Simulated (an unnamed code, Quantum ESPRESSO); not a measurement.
Given: the input of a run of the unnamed code on Ta3Ru. Atoms were shifted at random by some hundredths of an Å from the given cell, which wasn't relaxed again for these runs. The cell comes from a database or a generator and needn't be the stable form of this composition.

File input.yaml:

```yaml
crystal:
  lattice:
    - [1.66909, -2.342311, 0.0]
    - [1.66909, 2.342311, 0.0]
    - [0.0, 0.0, 8.814198]
  atoms:
    - { symbol: Ta, position: [0.533748, 0.518532, 0.237162] }
    - { symbol: Ta, position: [-0.002464, 0.009928, 0.499884] }
    - { symbol: Ta, position: [0.502015, 0.49492, 0.761078] }
    - { symbol: Ru, position: [0.003317, 0.004319, 0.001182] }
kpoints:
  mp_grid: { grid: [10, 10, 3] }
scf:
  occupations: { method: fermi_dirac, width: 0.05 }
hamiltonian:
  xc: pbesol
  pseudopotentials: { kind: all_electron, lapw: { basis_error: 0.001 } }
output:
  forces: true
  stress: true
  eigenvalues: true
  populations: true
```

Potentials or basis: all-electron LAPW, scalar-relativistic.

Run with:

```console
$ dft run input.yaml --threads 2 --pin off --max-ram 8192MiB --backend cpu --events-out ev --progress --plain --runs-dir out
```

Question: Set up the same calculation for Quantum ESPRESSO 7.5. Potentials or basis there: GBRV 1.5 PBEsol, cutoff 762 eV.

Answer: As run (cutoffs and basis follow the program's own potentials, and thresholds, step limits or extra output files can differ):

The input pw.in:

```
&CONTROL
  calculation = 'scf'
  prefix = 'pwscf'
  outdir = './tmp'
  pseudo_dir = './pseudo'
  tprnfor = .true.
  tstress = .true.
  disk_io = 'nowf'
/
&SYSTEM
  ibrav = 0
  nat = 4
  ntyp = 2
  ecutwfc = 56
  ecutrho = 448
  nbnd = 37
  occupations = 'smearing'
  smearing = 'fd'
  degauss = 0.00367493
/
&ELECTRONS
  conv_thr = 8d-10
  electron_maxstep = 120
  mixing_beta = 0.5
/
ATOMIC_SPECIES
Ta   180.9479 ta_pbesol_v1.uspp.F.UPF
Ru   101.0700 ru_pbesol_v1.2.uspp.F.UPF
CELL_PARAMETERS angstrom
   1.6690900000   -2.3423110000    0.0000000000
   1.6690900000    2.3423110000    0.0000000000
   0.0000000000    0.0000000000    8.8141980000
ATOMIC_POSITIONS crystal
Ta     0.5337480000    0.5185320000    0.2371620000
Ta    -0.0024640000    0.0099280000    0.4998840000
Ta     0.5020150000    0.4949200000    0.7610780000
Ru     0.0033170000    0.0043190000    0.0011820000
K_POINTS automatic
10 10 3 0 0 0
```

Potentials or basis: GBRV 1.5 PBEsol.

Command:

```sh
$ OMP_NUM_THREADS=1 mpirun -n 2 pw.x -nk 2 -in pw.in > pw.out
```

Both were run:

|  | unnamed code | Quantum ESPRESSO |
| --- | --- | --- |
| Pressure | -8.4 GPa | -8.6 GPa |
| Largest force | 0.522 eV/Å | 0.529 eV/Å |

Where the unnamed code's input types no cutoff or centring, it takes its own default and a Γ-centred mesh.

Pressure is positive in compression.

Wall time with 4 atoms in the input: PBEsol single point in the unnamed code, 7.1 min on 2 threads of AMD EPYC 7R43 (Zen 3). The hosts were shared with other jobs. The unnamed code was a development build.
